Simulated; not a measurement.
TePtSe:

```
CELL_PARAMETERS angstrom
3.90767 0.00000 0.00000
-1.95383 3.38414 0.00000
0.00000 0.00000 5.34242
ATOMIC_POSITIONS crystal
Pt 0.33333 0.66667 0.99249
Se 0.66667 0.33333 0.75490
Te 0.00000 0.00000 0.25261
```

The cell comes from a database or a generator and needn't be the stable form of this composition.

Base run:

* Program: an electronic-structure code
* Functional: PBEsol
* Potentials or basis: built-in PAW
* Cutoff: 420 eV (not typed: the program's choice for these potentials)
* k mesh: 6 × 6 × 4
* Occupations: gaussian, width 0.05 eV
* Spin: collinear spin, ferromagnetic start
* Starting moments: [0.5, 0.0, 0.0] μB
* Hubbard terms: Pt d U = 6 eV

Its results: band gap on the k mesh none (metal or under the smearing width); pressure -2.1 GPa; net moment 0.00 μB per cell; largest force 0.139 eV/Å.

The run is repeated on the same cell with these changes: functional from PBEsol to LDA; hubbard terms from Pt d U = 6 eV to Pt d U = 5 eV. What comes out?

Band gap on the k mesh none (metal or under the smearing width); pressure -4.3 GPa; net moment 0.00 μB per cell; largest force 0.072 eV/Å.

Several settings changed at once, so the effect can't be laid on one alone.

Caveats: the magnetic or orbital state may not be the lowest; the PAW data sets come from PBE, with cores solved anew for the run's functional, which leaves a small shift of forces and pressure; the starting moments weren't kept.

Wall time of the runs with 3 atoms in the input: LDA+U single point, 11 s; PBEsol+U single point, 12 s. They ran on 2 threads of Intel Xeon Platinum 8259CL (Skylake/Cascade Lake). Launch command: `dft run input.yaml --threads 2 --pin off --max-ram 5632MiB --backend cpu --events-out ev --progress --plain --runs-dir out`. Each time covers all that its run computed. The hosts were shared with other jobs. The program was a development build.
